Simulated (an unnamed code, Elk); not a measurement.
# Deep levels in SmAs

```yaml
crystal:
  lattice:
    - [0.00000, 2.96050, 2.96050]
    - [2.96050, 0.00000, 2.96050]
    - [2.96050, 2.96050, 0.00000]
  atoms:
    - { symbol: Sm, position: [0.00000, 0.00000, 0.00000] }
    - { symbol: As, position: [0.50000, 0.50000, 0.50000] }
```

Atoms are numbered in the order listed.

The cell is COD entry 9008714, as deposited and not checked against the literature; nothing was relaxed.

Semilocal functionals without a Hubbard term describe localised f shells poorly; where the shell is localised, the real material differs.

Runs of this kind can end on a higher state of the open shell or of the magnetic order, so this needn't be the ground state of the method.

All numbers below come from DFT, PBE, all-electron APW+lo, Dirac cores, scalar-relativistic bands (Elk 11.2.3 with local patches).

The runs use a Γ-centred 10×10×10 k mesh, Fermi–Dirac smearing of 0.0544 eV, R·Kmax = 8 on the mean sphere radius, lmax = 10, spin-polarised from start moments Sm1 up, ending with a cell moment of 5.25 μB; the unnamed code's LAPW agrees with Elk's plain run of this crystal in finding no gap and within 0.2 μB a magnetic atom in the moment (where the two part, Elk's levels and gaps are left out).

Levels are Kohn–Sham eigenvalues in eV below the Fermi level. Cores are solved by the Dirac equation on point nuclei, without Breit or QED terms; the bands are scalar-relativistic. These are initial-state values: measured binding energies are usually larger (except deep s levels of the heaviest atoms), while splittings and shifts carry over better.

Sm1 (sphere radius 2.78 bohr, 60.02 e inside): 1s 46630.6, 2s 7613.5, 2p1/2 7215.7, 2p3/2 6612.8, 3s 1665.88, 3p1/2 1494.85, 3p3/2 1372.79, 3d3/2 1076.41, 3d5/2 1049.91, 4s 328.36, 4p1/2 262.76, 4p3/2 235.90, 4d3/2 127.97, 4d5/2 123.16
As2 (sphere radius 2.38 bohr, 31.53 e inside): 1s 11709.1, 2s 1479.38, 2p1/2 1320.96, 2p3/2 1284.40, 3s 183.50, 3p1/2 130.29, 3p3/2 125.27

(1) What are the spin–orbit splittings of the core shells of Sm1?

Results:

(1) 2p 602.9 eV, 3p 122.1 eV, 3d 26.5 eV, 4p 26.9 eV, 4d 4.8 eV.

Wall times with 2 atoms in the input: unnamed code, 3.9 min, on one thread (processor not recorded). Time covers all that its run computed. The unnamed code was a development build.
